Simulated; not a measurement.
Geometry optimisation: input, command and trajectory.

```yaml
crystal:
  lattice:
    - [0.0, 6.619262336, -6.619262336]
    - [6.619262336, 6.619262336, 0.0]
    - [6.619262336, 0.0, -6.619262336]
  atoms:
    - { symbol: Na, position: [0.4916543071, 0.0029595663, 0.5033177564] }
    - { symbol: Cd, position: [0.5022028283, 0.497381904, 0.5038649242] }
    - { symbol: Cd, position: [-0.0041099763, 0.002491327, 0.5038685026] }
    - { symbol: Cd, position: [-0.0040929754, 0.4980478575, 0.5038544227] }
    - { symbol: Cd, position: [0.5022312755, 0.002672908, -0.0015063859] }
    - { symbol: Cd, position: [0.5024247712, 0.4968387462, -0.0018476325] }
    - { symbol: Cd, position: [-0.0035375651, 0.0022387022, -0.0006010692] }
    - { symbol: Cd, position: [-0.0009606361, 0.5000978724, 0.0012768118] }
    - { symbol: Te, position: [0.124730853, 0.1236880211, 0.1267594924] }
    - { symbol: Te, position: [0.1248730064, 0.6251970923, 0.1267083167] }
    - { symbol: Te, position: [0.6324776416, 0.1243402212, 0.1165679189] }
    - { symbol: Te, position: [0.6227389437, 0.6254427393, 0.1266084423] }
    - { symbol: Te, position: [0.1134112839, 0.1275978115, 0.6314472196] }
    - { symbol: Te, position: [0.1246420626, 0.6254396817, 0.62488854] }
    - { symbol: Te, position: [0.6211963974, 0.1319522466, 0.6333850986] }
    - { symbol: Te, position: [0.6246518041, 0.6171437263, 0.630225523] }
  host:
    lattice:
      - [0.0, 3.309631168, 3.309631168]
      - [3.309631168, 0.0, 3.309631168]
      - [3.309631168, 3.309631168, 0.0]
    atoms:
      - { symbol: Cd, position: [0.0, 0.0, 0.0] }
      - { symbol: Te, position: [0.75, 0.75, 0.75] }
total_charge: -1
basis:
  ecutwfc: 420
  xc_grid: 2
kpoints:
  mp_grid: { grid: [3, 3, 3], shift: [0.0, 0.0, 0.0] }
hamiltonian:
  xc: pbe
scf:
  occupations: { method: gaussian, width: 0.01 }
output:
  forces: true
  stress: false
  eigenvalues: true
  charged_corrections:
    defect_position: [0.5, 0.0, 0.5]
    epsilon: [[12.6022, 0.0, 0.0], [0.0, 12.6022, 0.0], [0.0, 0.0, 12.6022]]
  write_density: true
  write_potential: true
  elf: true
  volumetric_format: npy
relax:
  adjacent_minimum: "off"
  f_tol: 0.025
  max_steps: 45
```

```bash
dft run input.yaml --threads 4 --pin off --max-ram 8192MiB --backend cpu --events-out ev --progress --plain --runs-dir out
```

Theory: DFT PBE, scalar-relativistic, plane waves, PAW.

The cell holds a point defect: Na on a Cd site (a), charge −1.

Of 4 frames 3 are shown, positions in Å and forces in eV/Å; the SCF threshold varies from step to step.

```xyz
16
Lattice="0.0000 6.6193 -6.6193 6.6193 6.6193 0.0000 6.6193 0.0000 -6.6193" Properties=species:S:1:pos:R:3:forces:R:3 pbc="T T T" step=1 free_energy_over_end_meV_per_atom=2.83
Na    3.3512    3.2740   -6.5860   -0.0624    0.1140   -0.0860
Cd    6.6275    6.6165   -6.6594    0.0529    0.0456   -0.0625
Cd    3.3517   -0.0107   -3.3080    0.2122   -0.0606    0.0579
Cd    6.6319    3.2696   -3.3081    0.0162   -0.1736    0.0133
Cd    0.0077    3.3421   -3.3144    0.0763    0.0788   -0.0754
Cd    3.2765    6.6144   -3.3135   -0.1576   -0.0648   -0.0634
Cd    0.0108   -0.0086    0.0274   -0.0586    0.0588    0.0298
Cd    3.3187    3.3039   -0.0021    0.0003    0.0005    0.0013
Te    1.6578    1.6443   -1.6647    0.0216   -0.0114   -0.0248
Te    4.9771    4.9649   -1.6653   -0.0128   -0.0090   -0.0342
Te    1.5946    5.0096   -4.9581    0.2895   -0.1839    0.0512
Te    4.9780    8.2620   -4.9601    0.0037   -0.0132   -0.0031
Te    5.0243    1.5953   -4.9304   -0.0610    0.0682    0.0560
Te    8.2763    4.9650   -4.9613    0.0170   -0.0042    0.0317
Te    5.0660    4.9853   -8.3044   -0.3952   -0.0297    0.0460
Te    8.2567    8.2198   -8.3064    0.0580    0.1845    0.0623
16
Lattice="0.0000 6.6193 -6.6193 6.6193 6.6193 0.0000 6.6193 0.0000 -6.6193" Properties=species:S:1:pos:R:3:forces:R:3 pbc="T T T" step=2 free_energy_over_end_meV_per_atom=1.52
Na    3.3377    3.2905   -6.6011    0.0320   -0.0604    0.0082
Cd    6.6346    6.6142   -6.7136   -0.0159   -0.0431    0.0096
Cd    3.4004   -0.0161   -3.3051   -0.1027    0.0573   -0.0603
Cd    6.6381    3.2210   -3.3057   -0.0177    0.0894   -0.0200
Cd    0.0100    3.3905   -3.3182   -0.0505   -0.0184    0.0491
Cd    3.2289    6.6150   -3.3179    0.0735    0.0587    0.0454
Cd    0.0157   -0.0137    0.0761    0.0123   -0.0202   -0.0135
Cd    3.3231    3.3004   -0.0055    0.0020   -0.0030   -0.0005
Te    1.6595    1.6330   -1.6799   -0.0554    0.0399    0.0634
Te    4.9805    4.9679   -1.6848    0.0185    0.0211    0.0858
Te    1.6890    4.9506   -4.9539   -0.2325    0.1173    0.0125
Te    4.9902    8.2489   -4.9597   -0.0087    0.0386   -0.0032
Te    4.9939    1.6287   -4.9276    0.0932   -0.0922   -0.0575
Te    8.2803    4.9662   -4.9478   -0.0346    0.0025   -0.0950
Te    4.9399    4.9675   -8.2860    0.3293   -0.0102   -0.0070
Te    8.2850    8.2828   -8.2841   -0.0428   -0.1774   -0.0170
16
Lattice="0.0000 6.6193 -6.6193 6.6193 6.6193 0.0000 6.6193 0.0000 -6.6193" Properties=species:S:1:pos:R:3:forces:R:3 pbc="T T T" step=4 free_energy_over_end_meV_per_atom=0.00
Na    3.3394    3.2875   -6.6020   -0.0069    0.0088   -0.0133
Cd    6.6298    6.6150   -6.6947    0.0026   -0.0040   -0.0012
Cd    3.3851   -0.0130   -3.3081    0.0022    0.0022   -0.0030
Cd    6.6357    3.2371   -3.3080   -0.0007    0.0013   -0.0023
Cd    0.0086    3.3731   -3.3151    0.0018    0.0009    0.0000
Cd    3.2471    6.6141   -3.3140    0.0036    0.0003   -0.0011
Cd    0.0158   -0.0120    0.0604    0.0000   -0.0006    0.0006
Cd    3.3218    3.3018   -0.0040   -0.0001   -0.0006   -0.0006
Te    1.6554    1.6398   -1.6694    0.0014   -0.0019    0.0014
Te    4.9827    4.9680   -1.6698    0.0038   -0.0016    0.0010
Te    1.6501    4.9728   -4.9504   -0.0015   -0.0010   -0.0003
Te    4.9848    8.2569   -4.9592   -0.0032    0.0002    0.0013
Te    5.0090    1.6142   -4.9350    0.0006   -0.0030    0.0046
Te    8.2758    4.9667   -4.9611   -0.0038    0.0016    0.0020
Te    4.9935    4.9728   -8.2930   -0.0006   -0.0025    0.0060
Te    8.2721    8.2524   -8.2914    0.0007   -0.0001    0.0047
```

It took 3.2 min on 4 threads of Intel(R) Xeon(R) Processor @ 2.70GHz, with other jobs on the host, peak memory 2.6 GiB.